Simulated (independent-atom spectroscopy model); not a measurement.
**MnSnO₃: microprobe k-ratios**

Material: MnSnO₃, density 6.122 g/cm³ (from a cell in the Crystallography Open Database). Simulated microprobe data: single-scattering Monte Carlo (8000 tracks, Dirac elastic cross sections, Joy-Luo stopping), k-ratios against notional pure-element standards, absorption on the way out, no fluorescence or Coster-Kronig feeding. H to Be give no line. Absorption of lines under 1 keV comes from tables that are poor there, so their k-ratios are uncertain by tens of per cent; lines near an edge of the matrix are ill-defined too.

Input settings:

```yaml
task: "epma"
elements: ["Mn", "Sn", "O"]
counts: [1, 1, 3]
density: 6.122   # g/cm^3
beam_energy: 15.0   # keV
take_off_angle: 52.5   # deg
```

Beam 15 keV at normal incidence, take-off angle 52.5°.

```csv
line,mass share (%),k-ratio,k / mass fraction,escaping fraction,mean depth (nm)
Mn Kα,24.8,0.239,0.96,0.95,220
Sn Lα,53.6,0.478,0.89,0.93,260
O Kα,21.7,0.156,0.72,0.42,310
```

Run: 0.56 s of CPU time on 1 thread of Intel(R) Xeon(R) Processor @ 2.60GHz (shared host), peak memory 0.87 GiB. The time includes the standards where they had not yet been cached.
